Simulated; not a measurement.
Input and command of a calculation (plane waves; scalar-relativistic PAW potentials unless the input names others):

```yaml
crystal:
  lattice:
    - [5.2065832066, 0.0, 0.0]
    - [0.0, 5.2065832066, 0.0]
    - [0.0, 0.0, 5.2065832066]
  atoms:
    - { symbol: Sr, position: [0.0, 0.5, 0.5] }
    - { symbol: Sr, position: [0.5, 0.5, 0.0] }
    - { symbol: Sr, position: [0.5, 0.0, 0.5] }
    - { symbol: Sb, position: [0.0, 0.0, 0.0] }
    - { symbol: "N", position: [0.5, 0.5, 0.5] }
basis:
  ecutwfc: "40 Ry/bohr"
kpoints:
  mp_grid: { grid: [8, 8, 8] }
hamiltonian:
  xc: pbesol
scf:
  occupations: { method: gaussian, width: 0.01 }
  max_iter: 100
output:
  forces: true
  eigenvalues: true
  stress: true
```

```bash
dft run input.yaml --threads 1 --pin off --max-ram 2560MiB --backend cpu --events-out ev --progress --plain --runs-dir out
```

**Question.** What is wrong with this input?

**Answer.** The program refuses it, because of a cutoff in the wrong unit (basis.ecutwfc: 420 → "40 Ry/bohr"). With the sound run's settings it is accepted.

Abridged log:
```
Error: YAML parse error: error: line 13 column 12: unknown unit factor `Ry/bohr`
  --> <input>:13:12
   |
11 |     - { symbol: "N", position: [0.5, 0.5, 0.5] }
12 | basis:
13 |   ecutwfc: "40 Ry/bohr"
   |            ^ unknown unit factor `Ry/bohr`
14 | kpoints:
15 |   mp_grid: { grid: [8, 8, 8] }
   |
```